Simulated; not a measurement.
ThB4, one structure, two calculations

Cell: an entry of the Crystallography Open Database (COD), its atoms then relaxed with PBE in this cell.

```cif
data_ThB4
_symmetry_space_group_name_H-M 'P4/mbm'
_symmetry_Int_Tables_number 127
_cell_length_a 7.2560
_cell_length_b 7.2560
_cell_length_c 4.1130
_cell_angle_alpha 90.000
_cell_angle_beta 90.000
_cell_angle_gamma 90.000
loop_
_atom_site_label
_atom_site_type_symbol
_atom_site_symmetry_multiplicity
_atom_site_Wyckoff_symbol
_atom_site_fract_x
_atom_site_fract_y
_atom_site_fract_z
Th Th 4 g 0.3142 0.8142 0.0000
B5 B 4 e 0.0000 0.0000 0.2009
B9 B 8 j 0.1749 0.0392 0.5000
B17 B 4 h 0.0898 0.5898 0.5000
```

One atom of each set is listed.

First run. All values are calculated (DFT, PBE, plane waves and PAW, scalar-relativistic, 420 eV cutoff, Γ-centred 5×5×8 k-points, Fermi–Dirac smearing 0.05 eV), not measured.

| site | V_zz (10²¹ V/m²) | η |
| --- | --- | --- |
| Th | 17.71 | 0.81 |
| B5 | -0.48 | 0.00 |
| B9 | -0.52 | 0.73 |
| B17 | 0.65 | 0.33 |

Second run. The same atoms and settings, except that the functional is r2SCAN and the cutoff is 500 eV.

(1) What does the second run give?

## Answers

(1) 

```
site   V_zz     η  change of V_zz
  Th   20.8  0.64           +3.06
  B5  -0.46  0.00           +0.02
  B9  -0.51  0.72           +0.01
 B17   0.59  0.34           -0.06
```

The largest change of V_zz is on Th, from 17.71 to 20.8. In per cent, |V_zz| changes by +17 on Th (all sites that start above 2). Where |V_zz| stays above 0.1, η moves most on Th, from 0.81 to 0.64.

The run finds no gap above 0.1 eV (a metal, or nearly one), so the gradients can move by 10 % or more with the k-mesh. Spin–orbit coupling is left out, which shifts gradients on Th by tens of per cent.

Run times: of two timed runs behind this (inputs of 20 atoms), the shorter took 1.8 min of wall time and the longer 2.3 min, on one thread of Arm Neoverse V1. Launch command: `dft run input.yaml --threads 1 --pin off --max-ram 3072MiB --backend cpu --events-out ev --progress --plain --runs-dir out`. The hosts were shared, and the program was a development build.
